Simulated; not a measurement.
Runs of the program on CuO. The typed cell holds 4 atoms: a = 2.880 Å, b = 2.880 Å, c = 5.176 Å, α = 89.81°, β = 89.81°, γ = 89.22°. The cell comes from a database or a generator and needn't be the stable form of this composition.

| task | level | U | cell | k mesh | cutoff (eV) | hubbard projectors | double counting | share of exact exchange | mesh quality | gap on the mesh (eV) | pressure (GPa) | relaxed volume (Å³/atom) |
| --- | --- | --- | --- | --- | --- | --- | --- | --- | --- | --- | --- | --- |
| relaxation of cell and atoms | r2SCAN+U | Cu d U = 5.3 eV | relaxed | 9 × 9 × 5 | 500 | ortho-atomic (the default) | fll (the default) | - | not flagged | none | 0.0 | (a) |
| relaxation of cell and atoms | RPBE | - | relaxed | 9 × 9 × 5 | 420 | - | - | - | not flagged | none | 0.0 | 11.61 |
| relaxation of cell and atoms | PBEsol+D3(BJ) | - | relaxed | 9 × 9 × 5 | 420 | - | - | - | not flagged | none | 0.0 | 10.43 |
| single point | r2SCAN0 form with a typed share of exact exchange | - | as given | 5 × 5 × 3 | 500 | - | - | 0.1 | coarse | none | -1.9 | - |

Alike in all rows: potentials or basis built-in PAW; no spin polarisation; smearing fermi-dirac 0.05 eV.

Fill in the values left out.

(a) 10.90.

Caveats: some runs use coarse meshes; the run has no spin polarisation; the PAW data sets come from PBE, with cores solved anew for the run's functional, which leaves a small shift of forces and pressure; the plane-wave basis is chosen anew once the cell has moved, so the energies of steps on either side of that aren't comparable (some runs); semilocal functionals often make such compounds metallic where correlation or magnetic order opens a gap, which also shifts bond lengths (some runs); U without spin polarisation on a metal has little footing (some runs); pairwise dispersion overbinds metals, which lowers pressure and volume (some runs); the thresholds are loose for stress (some runs).

A gap of «none» marks a metal or a gap under the smearing width.

Runs at the PBE level aren't shown here.

Timing: 4 timed runs behind this (inputs of 4 atoms) took 49 to 82 s of wall time each, on 2 threads of Arm Neoverse V1 or Arm Neoverse V2. For example: RPBE cell relaxation, 49 s; PBEsol+D3(BJ) cell relaxation, 55 s; r2SCAN+U cell relaxation, 82 s. Launch command: `dft run input.yaml --threads 2 --pin off --max-ram 5632MiB --backend cpu --events-out ev --progress --plain --runs-dir out`. This isn't a like-for-like benchmark. The hosts were shared with other jobs. The program was a development build.
